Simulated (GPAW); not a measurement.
Crystal: CsH.

```xyz
2
Lattice="3.8184 0.0000 0.0000 0.0000 3.8184 0.0000 0.0000 0.0000 3.8184" Properties=species:S:1:pos:R:3 pbc="T T T"
Cs    0.0000    0.0000    0.0000
H     1.9092    1.9092    1.9092
```

The cell comes from a database or a generator and needn't be the stable form of this composition.

```yaml
Program: GPAW 26.7.0
Task: single point
Functional: PBE
Potentials_or_basis: GPAW PAW data sets (gpaw-data 1.2.1)
Cutoff: 600 eV
Basis: pw
k_mesh: 7 × 7 × 7
Occupations: fermi-dirac, width 0.05 eV
Spin: no spin polarisation
```

On this cell: pressure 0.4 GPa; largest force zero by symmetry; band gap on the k mesh 3.06 eV, indirect (least direct gap 3.18 eV).

The same run follows on a disturbed copy (atoms moved at random, drawn with an rms of 0.05 Å):

```
CELL_PARAMETERS angstrom
3.81841 0.00000 0.00000
0.00000 3.81841 0.00000
0.00000 0.00000 3.81841
ATOMIC_POSITIONS crystal
Cs 0.98351 0.99981 0.99523
H 0.50324 0.49346 0.50538
```

Q: What does the disturbed cell give?

A: The energy moves by +0.7 meV/atom; pressure 0.4 GPa; largest force 0.032 eV/Å; band gap on the k mesh 3.07 eV, indirect (least direct gap 3.17 eV).

Forces on the atoms (eV/Å):
```
Cs   0.028 -0.009  0.014
H   -0.028  0.009 -0.014
```

Caveats: spin-orbit coupling is left out, which moves the levels of the heavy elements; an odd mesh through Γ misses points on the zone boundary, where band edges often lie.

Cost: of two timed runs behind this (PBE single point; inputs of 2 atoms), the shorter took 7.1 s of wall time and the longer 49 s, on one thread of Intel Xeon 6975P-C (Granite Rapids). The hosts were shared with other jobs, which can slow a run.
